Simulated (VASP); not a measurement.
Input of a VASP 6.6.1 run:

File INCAR:

```
SYSTEM = CdO
PREC = Accurate ; ENCUT = 500
EDIFF = 1E-6 ; ISMEAR = 0
SIGMA = 0.02 ; LREAL = .FALSE.
LASPH = .TRUE. ; NELM = 80
ALGO = Normal ; ISIF = 2
LWAVE = .FALSE. ; LCHARG = .FALSE.
GGA = PE
```

File KPOINTS:

```
regular mesh
0
G
  5 5 5
  0 0 0
```

POSCAR

```
CdO
1.0
    0.0000000000      2.3495000000      2.3495000000
    2.3495000000      0.0000000000      2.3495000000
    2.3495000000      2.3495000000      0.0000000000
Cd O
1 1
Direct
    0.0000000000      0.0000000000      0.0000000000
    0.5000000000      0.5000000000      0.5000000000
```

Potentials or basis: VASP PAW PBE potentials, release 64 (Cd_GW, O_GW).

The run is started by

```sh
$ cat potpaw_PBE.64/Cd_GW/POTCAR potpaw_PBE.64/O_GW/POTCAR > POTCAR
$ mpirun -np 1 vasp_std > vasp.out
```

Estimate the band gap on the k mesh.

none (metal or under the smearing width).

Estimate the pressure.

5.7 GPa.

Caveat: the k mesh is coarse (spacing up to 0.46 Å⁻¹), so the values aren't converged; the cutoff is under 1.25 times the usual one of these potentials, so pressure, stress and relaxed cells hold a basis-set (Pulay) error; this crystal is a semiconductor, whose small gap the functional closes, so the metal is an error of the method.

Run time: the PBE single point behind this (2 atoms in its input) needed 9.9 s on one MPI rank of AMD EPYC 7R43 (Zen 3). The host was shared with other jobs.
